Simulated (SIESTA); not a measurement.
The system is MnO.

```
Mn O
1.0
     4.44400    0.00000    0.00000
     0.00000    4.44400    0.00000
     0.00000    0.00000    4.44400
Mn O
4 4
Direct
  0.00000 0.00000 0.00000
  0.00000 0.50000 0.50000
  0.50000 0.00000 0.50000
  0.50000 0.50000 0.00000
  0.50000 0.00000 0.00000
  0.00000 0.50000 0.00000
  0.00000 0.00000 0.50000
  0.50000 0.50000 0.50000
```

Base run:

* Program: SIESTA 5.4.2
* Functional: PBE
* Potentials or basis: PseudoDojo 0.4 standard (PBE files)
* Basis: DZP (energy shift 0.003 Ry; two zetas on semicore shells)
* Grid cutoff: 800 Ry
* Energy shift: 0.003 Ry
* k mesh: 6 × 6 × 6
* Occupations: fermi-dirac, width 0.05 eV
* Spin: collinear spin, zero start
* Starting moments: [0.0, 0.0, 0.0, 0.0, 0.0, 0.0, 0.0, 0.0] μB

Its results: band gap on the k mesh none (metal or under the smearing width); pressure -33.3 GPa; net moment 0.00 μB per cell.

The run is repeated on the same cell with these changes: spin from collinear spin, zero start to collinear spin, fm_larger start; moments at the start from [0.0, 0.0, 0.0, 0.0, 0.0, 0.0, 0.0, 0.0] to [5.5, 5.5, 5.5, 5.5, 0.0, 0.0, 0.0, 0.0]. What comes out?

Band gap on the k mesh none (metal or under the smearing width); pressure 2.0 GPa; net moment 19.34 μB per cell; site moments Mn +4.66; O +0.18 μB.

Caveats: short orbitals over semicore shells can move pressures by several GPa; the basis of atomic orbitals isn't converged, which shifts pressures, moduli and gaps; semilocal functionals often make such compounds metallic where correlation or magnetic order opens a gap, which also shifts bond lengths; the pressure on the cell as given is tens of GPa (some runs).

Run times: of two timed runs behind this (inputs of 8 atoms), the shorter needed 4.4 min of wall time and the longer 4.9 min, on one thread of Arm Neoverse V1. The hosts were shared with other jobs, which can slow a run.
